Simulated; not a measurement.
# YHSe (P-6m2): convergence with wavefunction cutoff

Aim: find how far wavefunction cutoff must go before the results for YHSe settle, at LDA. This setting moves, with any that are tied to it; all else stays.

Everything below comes from runs of the program. Logs are shortened: lines on timing, memory, paths and dates and some standing lists are left out, and cuts for length are marked.

## (1) Starting point

Symmetry: P-6m2, No. 187, hexagonal system. Conventional cell: a = 3.841 Å, b = 3.841 Å, c = 3.916 Å, α = 90.00°, β = 90.00°, γ = 120.00°. Y (site symmetry -6m2) is surrounded by 3 H at 2.22 Å. Around Se (site symmetry -6m2) lie 6 Y at 2.96 Å and 6 H at 2.96 Å. H (site symmetry -6m2) has 3 Y at 2.22 Å as nearest neighbours.

The cell comes from a database or a generator and needn't be the stable form of this composition.

## (2) With wavefunction cutoff 200 eV

Input file input.yaml:

```yaml
crystal:
  lattice:
    - [3.8409313358, 0.0, 0.0]
    - [-1.9204656679, 3.326344111, 0.0]
    - [0.0, 0.0, 3.91554956]
  atoms:
    - { symbol: "Y", position: [0.0, 0.0, 0.0] }
    - { symbol: Se, position: [0.6666666667, 0.3333333333, 0.5] }
    - { symbol: H, position: [0.3333333333, 0.6666666667, 0.0] }
hamiltonian:
  xc: lda
  pseudopotentials: { kind: paw_fr }
magnetization:
  noncollinear: true
  spin_orbit: true
kpoints:
  mp_grid: { grid: [7, 7, 6] }
scf:
  occupations: { method: fermi_dirac, width: 0.1 }
output:
  forces: true
  stress: true
  eigenvalues: true
basis:
  ecutwfc: "200 eV"
```

Potentials or basis: built-in PAW.

Run with:

```console
$ dft run input.yaml --threads 2 --pin off --max-ram 5632MiB --backend cpu --events-out ev --progress --plain --runs-dir out
```

Run time: 2.5 s. Hardware: 2 threads of Arm Neoverse V2, shared host; peak memory 0.4 GiB.

What came out:

| Quantity | Value |
| --- | --- |
| Free energy | -9146.2660 eV |
| Pressure | -5.7 GPa |
| Band gap on the k mesh | 1.38 eV, indirect (least direct gap 1.74 eV) |

## (3) With wavefunction cutoff 250 eV

Changes to input.yaml since step 2:

```diff
@@ -24,2 +24,2 @@
 basis:
-  ecutwfc: "200 eV"
+  ecutwfc: "250 eV"
```

Potentials or basis: built-in PAW.

Run with:

```console
$ dft run input.yaml --threads 2 --pin off --max-ram 5632MiB --backend cpu --events-out ev --progress --plain --runs-dir out
```

Run time: 3 s. Hardware: 2 threads of Arm Neoverse V2, shared host; peak memory 0.42 GiB.

Results:

```
Free energy            : -9149.4237 eV
Pressure               : -5.6 GPa
Band gap on the k mesh : 1.37 eV, indirect (least direct gap 1.71 eV)
```

## (4) With wavefunction cutoff 300 eV

Changes to input.yaml since step 3:

```diff
@@ -24,2 +24,2 @@
 basis:
-  ecutwfc: "250 eV"
+  ecutwfc: "300 eV"
```

Run with:

```console
$ dft run input.yaml --threads 2 --pin off --max-ram 5632MiB --backend cpu --events-out ev --progress --plain --runs-dir out
```

Run time: 3.9 s. Hardware: 2 threads of Arm Neoverse V2, shared host; peak memory 0.44 GiB.

What came out:

```yaml
Free_energy: -9149.8832 eV
Pressure: -5.6 GPa
Band_gap_on_the_k_mesh: 1.35 eV, indirect (least direct gap 1.70 eV)
```

## (5) With wavefunction cutoff 350 eV

Changes to input.yaml since step 4:

```diff
@@ -24,2 +24,2 @@
 basis:
-  ecutwfc: "300 eV"
+  ecutwfc: "350 eV"
```

Run with:

```console
$ dft run input.yaml --threads 2 --pin off --max-ram 5632MiB --backend cpu --events-out ev --progress --plain --runs-dir out
```

Run time: 4.8 s. Hardware: 2 threads of Arm Neoverse V2, shared host; peak memory 0.47 GiB.

What came out:

```
Free energy            : -9149.9251 eV
Pressure               : -5.6 GPa
Band gap on the k mesh : 1.35 eV, indirect (least direct gap 1.70 eV)
```

## (6) With wavefunction cutoff 400 eV

Changes to input.yaml since step 5:

```diff
@@ -24,2 +24,2 @@
 basis:
-  ecutwfc: "350 eV"
+  ecutwfc: "400 eV"
```

Potentials or basis: built-in PAW.

Run with:

```console
$ dft run input.yaml --threads 2 --pin off --max-ram 5632MiB --backend cpu --events-out ev --progress --plain --runs-dir out
```

Wall time 6.2 s (2 threads of Arm Neoverse V2, shared host); peak memory 0.48 GiB.

Results (log left out):

| Item | Value |
| --- | --- |
| Free energy | -9149.9309 eV |
| Pressure | -5.6 GPa |
| Band gap on the k mesh | 1.35 eV, indirect (least direct gap 1.70 eV) |

## (7) With wavefunction cutoff 450 eV

Changes to input.yaml since step 6:

```diff
@@ -24,2 +24,2 @@
 basis:
-  ecutwfc: "400 eV"
+  ecutwfc: "450 eV"
```

Run with:

```console
$ dft run input.yaml --threads 2 --pin off --max-ram 5632MiB --backend cpu --events-out ev --progress --plain --runs-dir out
```

It took 6.4 s on 2 threads of Arm Neoverse V2, shared host; peak memory 0.51 GiB.

It converged, with:

* Free energy: -9149.9334 eV
* Pressure: -5.6 GPa
* Band gap on the k mesh: 1.35 eV, indirect (least direct gap 1.70 eV)

## (8) With wavefunction cutoff 500 eV

Changes to input.yaml since step 7:

```diff
@@ -24,2 +24,2 @@
 basis:
-  ecutwfc: "450 eV"
+  ecutwfc: "500 eV"
```

Run with:

```console
$ dft run input.yaml --threads 2 --pin off --max-ram 5632MiB --backend cpu --events-out ev --progress --plain --runs-dir out
```

Run time: 7.2 s. Hardware: 2 threads of Arm Neoverse V2, shared host; peak memory 0.53 GiB.

It converged, with:

```yaml
Free_energy: -9149.9344 eV
Pressure: -5.6 GPa
Band_gap_on_the_k_mesh: 1.35 eV, indirect (least direct gap 1.70 eV)
```

## (9) With wavefunction cutoff 600 eV

Changes to input.yaml since step 8:

```diff
@@ -24,2 +24,2 @@
 basis:
-  ecutwfc: "500 eV"
+  ecutwfc: "600 eV"
```

Potentials or basis: built-in PAW.

Run with:

```console
$ dft run input.yaml --threads 2 --pin off --max-ram 5632MiB --backend cpu --events-out ev --progress --plain --runs-dir out
```

It took 9.2 s on 2 threads of Arm Neoverse V2, shared host; peak memory 0.58 GiB.

It converged, with:

```yaml
Free_energy: -9149.9347 eV
Pressure: -5.6 GPa
Band_gap_on_the_k_mesh: 1.35 eV, indirect (least direct gap 1.70 eV)
```

## (10) With wavefunction cutoff 800 eV

Changes to input.yaml since step 9:

```diff
@@ -24,2 +24,2 @@
 basis:
-  ecutwfc: "600 eV"
+  ecutwfc: "800 eV"
```

Potentials or basis: built-in PAW.

Run with:

```console
$ dft run input.yaml --threads 2 --pin off --max-ram 5632MiB --backend cpu --events-out ev --progress --plain --runs-dir out
```

The program printed:

```text
Warning: RAYON_NUM_THREADS=2 ignored (pool sized by the plan → 2); use --threads N
Engine: dft, aarch64-unknown-linux-gnu
Pseudopotentials: kind: paw_fr
Pseudopotential: Y, paw_fr, valence charge 11, recommended cutoff 420 eV (normal), Y.paw#standard-fr
Pseudopotential: Se, paw_fr, valence charge 16, recommended cutoff 420 eV (normal), Se.paw#standard-fr
Pseudopotential: H, paw_fr, valence charge 1, recommended cutoff 420 eV (normal), H.paw#standard-fr
Functional definition: SPW92
  exchange = slater_x
  correlation = pw_c
non-collinear run that drives no moment, with spin-orbit: no starting moment large enough to seed its density (crystal.atoms[].spin), no starting occupations that ask for one, no magnetisation constraint and no magnetic field, so the semilocal B_xc is pinned to zero
Crystal: 3 atoms, lattice volume = 50.026 Å³
Basis set: ecut = 800 eV, 2557 PW (Γ)
Bands: 36, of which v1, the nominal top of the filled ones, is band 28 counted from 1 (27 counted from 0)
Symmetry: 12 space group operations + 12 with time reversal
Magnetic group: BNS 187.210 (UNI 1440), of the structure as read, at distance tolerance 3.7e-5 Å
k-points: 32 of 294 (time reversal used)
Projection manifold: j_resolved (fully-relativistic pseudo-atomic orbitals)
Non-local potential: Y, projectors of the file, l = 0: 3, l = 1: 4, l = 2: 4, l = 3: 2
Non-local potential: Se, projectors of the file, l = 0: 2, l = 1: 4, l = 2: 6, l = 3: 2
Non-local potential: H, projectors of the file, l = 0: 2, l = 1: 2
PAW form: soft (Blöchl's): semilocal exchange-correlation on the pseudo side does not see the compensation charge
PAW frozen core: Y, regenerated for the run's functional, and the local potential with it (the file was generated under x = pbe(κ = 0.804, μ = 0.2195149727645171), c = pbe(β = 0.06672455060314922))
PAW frozen core: Se, regenerated for the run's functional, and the local potential with it (the file was generated under x = pbe(κ = 0.804, μ = 0.2195149727645171), c = pbe(β = 0.06672455060314922))
PAW one-centre angular grid: Y, 590 points (default); XC on 64 Gauss nodes
PAW one-centre angular grid: Se, 590 points (default); XC on 64 Gauss nodes
PAW one-centre angular grid: H, 110 points (default); XC on 64 Gauss nodes
Initial density: superposition of atomic densities (chi_scale 0.1, normalization cell, long waves kept (reshape's long-wave potential 0.00 eV rms))
Initial wavefunctions: pseudopotential atomic-orbital guess
Functional: x = slater, c = lda
SCF iter   1: F=—  HF=-9151.305452 eV  |F-HF|=—  |Δ(HF+E_count)|=         —  Δρ=6.44e-2  dr2=3.93e0  dr2_m=0.00e0 (ungated)  ethr=3.10e-3  |M|=0.00e0 ∫|m|=0.00e0 μB  |m|>n=0.0e0 m-floor=0.0e0 τ_xc=0.0e0  β_m=0.30  ⟨swp⟩=6.1  Hψ=5605  notcnv=0
preconditioner: auto → none  [insulator: Δε(μ)=1.093 eV  Ē_g=7.830 eV  σ=0.100 eV  W_gap=0.99  n_scr=8 (ndim 8)  ℏωp=16.6 eV  f_vac=0.000  D(μ)=0.00/eV (n_scr^D=0)  ε∞_Penn≈5.5]
SCF iter   2: F=—  HF=-9150.102593 eV  |F-HF|=—  |Δ(HF+E_count)|=    1.20e0  Δρ=2.91e-2  dr2=3.75e-1  dr2_m=0.00e0 (ungated)  ethr=3.10e-3  |M|=0.00e0 ∫|m|=0.00e0 μB  |m|>n=0.0e0 m-floor=0.0e0 τ_xc=0.0e0  β_m=0.34  ⟨swp⟩=4.0  Hψ=2733  notcnv=0  defer=22
SCF iter   3: F=—  HF=-9149.965711 eV  |F-HF|=—  |Δ(HF+E_count)|=   1.37e-1  Δρ=1.47e-2  dr2=7.04e-2  dr2_m=0.00e0 (ungated)  ethr=1.34e-3  |M|=0.00e0 ∫|m|=0.00e0 μB  |m|>n=0.0e0 m-floor=0.0e0 τ_xc=0.0e0  β_m=0.48  ⟨swp⟩=2.1  Hψ=1738  notcnv=0  defer=34
SCF iter   4: F=—  HF=-9149.935703 eV  |F-HF|=—  |Δ(HF+E_count)|=   3.00e-2  Δρ=3.33e-3  dr2=2.91e-3  dr2_m=0.00e0 (ungated)  ethr=2.51e-4  |M|=0.00e0 ∫|m|=0.00e0 μB  |m|>n=0.0e0 m-floor=0.0e0 τ_xc=0.0e0  β_m=0.60  ⟨swp⟩=2.2  Hψ=1643  notcnv=0  defer=34
SCF iter   5: F=—  HF=-9149.934875 eV  |F-HF|=—  |Δ(HF+E_count)|=   8.28e-4  Δρ=2.27e-4  dr2=9.68e-6  dr2_m=0.00e0 (ungated)  ethr=1.04e-5  |M|=0.00e0 ∫|m|=0.00e0 μB  |m|>n=0.0e0 m-floor=0.0e0 τ_xc=0.0e0  β_m=0.66  ⟨swp⟩=2.5  Hψ=1810  notcnv=0  defer=34
SCF iter   6: F=—  HF=-9149.934915 eV  |F-HF|=—  |Δ(HF+E_count)|=   3.98e-5  Δρ=5.26e-5  dr2=4.96e-7  dr2_m=0.00e0 (ungated)  ethr=3.46e-8  |M|=0.00e0 ∫|m|=0.00e0 μB  |m|>n=0.0e0 m-floor=0.0e0 τ_xc=0.0e0  β_m=0.78  ⟨swp⟩=2.0  Hψ=1810  notcnv=0  defer=34
SCF iter   7: F=-9149.934916 eV  HF=-9149.934916 eV  |F-HF|=1.89e-8  |Δ(HF+E_count)|=   5.63e-7  Δρ=5.91e-6  dr2=1.74e-8  dr2_m=0.00e0 (ungated)  ethr=3.57e-10  |M|=0.00e0 ∫|m|=0.00e0 μB  |m|>n=0.0e0 m-floor=0.0e0 τ_xc=0.0e0  ⟨swp⟩=7.9  Hψ=4827  notcnv=0
SCF 1 converged in 7 iterations: F = -9149.934916 eV  dr2 = 1.74e-8
SCF converged after 7 iterations
Magnetization: |M| = 0.0000 μB,  M = (+0.0000, +0.0000, +0.0000) μB
Absolute magnetization: 0.0000 μB (∫|m|)
  site 0: m = (+0.0000, +0.0000, +0.0000) μB, |m| = 0.0000 μB  (R = 0.91 Å)
  site 1: m = (+0.0000, +0.0000, +0.0000) μB, |m| = 0.0000 μB  (R = 1.22 Å)
  site 2: m = (+0.0000, +0.0000, +0.0000) μB, |m| = 0.0000 μB  (R = 0.91 Å)
Free energy (F): -9149.934916 eV
Harris-Foulkes:  -9149.934916 eV  (|F-HF|=1.89e-8)
Internal energy: -9149.934901 eV  (E = F + TS)
E sigma→0 (E₀):  -9149.934908 eV
Entropy (-TS):   -0.000014 eV (-0.005 meV/atom)
Fermi energy:    10.860526 eV
--- Per-component energies (eV) ---
  E_band       = -451.220864
  E_kinetic    = 439.786300
  E_local      = -2908.458875  (includes V_loc(G=0)·N_el)
  E_nonlocal   = -534.938196
  E_hartree    = 1353.526570
  E_xc         = -286.398812
  E_vxc        = -311.551903  (∫ρ·V_xc dr)
  E_paw        = -4552.378023  (= ΣΔE_a)
  E_vpaw       = 156.889867  (= ΣTr[D̂ρ^β])
  E_aug_tail   = 0.000000  (compensation charges beyond the density's cutoff)
  E_ewald      = -2663.628548
  E_core_change = 2.554683  (= ΣΔE_core)
  E_smearing   = -0.000014  (= −TS)
  E_closure    = 0.000000  (closes the sum)
  Σ components = -9149.934916   (vs F -9149.934916, Δ=0.00e0)
--- Forces (eV/Å), atoms counted from 1 ---
  atom   1  Y     -0.00000000     0.00000000     0.00000000
  atom   2  Se     0.00000000     0.00000000     0.00000000
  atom   3  H      0.00000000     0.00000000     0.00000000
  max |Σ_I F_I| component: 4.71e-17 eV/Å
--- Stress (GPa, compression-positive) ---
       -5.368381       0.000000      -0.000000
        0.000000      -5.368381       0.000000
       -0.000000       0.000000      -6.084349
  P = ⅓ Tr σ = -5.6070 GPa (-56.070 kbar)
--- Band table (eV; the first three rows and the last of 32) ---
  k-point 0: bands = ["-37.5485", "-37.5485", "-37.5290", "-37.5290", "-36.6527", "-36.6527", "-36.6462", "-36.6462", "-36.6275", "-36.6275", "-31.8179", "-31.8179", "-12.8001", "-12.8001", "-11.3614", "-11.3614", "-11.2943", "-11.2943", "-3.0515", "-3.0515", "6.5942", "6.5942", "8.3175", "8.3175", "8.6728", "8.6728", "8.7100", "8.7100", "11.5375", "11.5375", "13.8840", "13.8840", "13.9376", "13.9376", "14.0885", "14.0885"]
  k-point 1: bands = ["-37.5485", "-37.5485", "-37.5290", "-37.5290", "-36.6526", "-36.6526", "-36.6463", "-36.6462", "-36.6275", "-36.6275", "-31.8158", "-31.8158", "-12.8151", "-12.8151", "-11.3985", "-11.3985", "-11.2901", "-11.2900", "-2.8652", "-2.8652", "5.6799", "5.6799", "8.5635", "8.5635", "8.8122", "8.8201", "9.1813", "9.1813", "11.9934", "11.9934", "12.8110", "12.8277", "12.8277", "12.8707", "14.7338", "14.7338"]
  k-point 2: bands = ["-37.5485", "-37.5485", "-37.5290", "-37.5290", "-36.6525", "-36.6525", "-36.6463", "-36.6463", "-36.6275", "-36.6275", "-31.8115", "-31.8115", "-12.8473", "-12.8473", "-11.4671", "-11.4671", "-11.2816", "-11.2815", "-2.4558", "-2.4558", "4.4355", "4.4355", "8.7841", "8.7841", "9.0336", "9.0444", "9.9008", "9.9008", "12.0583", "12.1051", "12.1154", "12.1154", "13.3146", "13.3146", "14.2451", "14.2451"]
  k-point 31: bands = ["-37.5485", "-37.5484", "-37.5288", "-37.5288", "-36.6524", "-36.6523", "-36.6466", "-36.6464", "-36.6272", "-36.6271", "-31.7855", "-31.7855", "-12.9359", "-12.9290", "-11.5217", "-11.5199", "-11.4709", "-11.4635", "-2.0904", "-2.0900", "6.1882", "6.3665", "6.4518", "6.5426", "7.1004", "7.1618", "7.6191", "7.8183", "14.2659", "14.3258", "14.3396", "14.3513", "15.1965", "15.1978", "15.4846", "15.5204"]
```

Run time: 12 s. Hardware: 2 threads of Arm Neoverse V2, shared host; peak memory 0.71 GiB.

What came out:

```
Free energy            : -9149.9349 eV
Pressure               : -5.6 GPa
Band gap on the k mesh : 1.35 eV, indirect (least direct gap 1.70 eV)
```

## (11) The series at a glance

```
wavefunction cutoff  energy less the tightest run, at zero smearing (meV/atom)  pressure (GPa)  gap on the mesh (eV)  SCF cycles  CPU time (s)  peak memory (GiB)
             200 eV                                                    1222.97           -5.72                 1.375           7           4.6                0.4
             250 eV                                                     170.39           -5.56                 1.373           7           5.6               0.42
             300 eV                                                      17.23           -5.58                 1.354           7           7.5               0.44
             350 eV                                                       3.27           -5.59                 1.354           7           9.2               0.47
             400 eV                                                       1.34           -5.60                 1.354           7            12               0.48
             450 eV                                                       0.51           -5.61                 1.354           7            12               0.51
             500 eV                                                       0.19           -5.61                 1.354           7            14               0.53
             600 eV                                                       0.06           -5.61                 1.354           7            18               0.58
             800 eV                                                       0.00           -5.61                 1.354           7            23               0.71
```

Against the tightest run, the energy stays within 1 meV/atom from 450 eV on; the pressure stays within 0.1 GPa from 250 eV on; the gap on the mesh stays within 0.01 eV from 300 eV on. The tightest run that finished is the yardstick and may itself not be fully converged.

Caveats: odd divisions of the mesh miss points on the zone boundary, where band edges often lie, so the gap on the mesh can be too wide; the PAW data sets come from PBE, with cores solved anew for the run's functional, which leaves a small shift of forces and pressure.
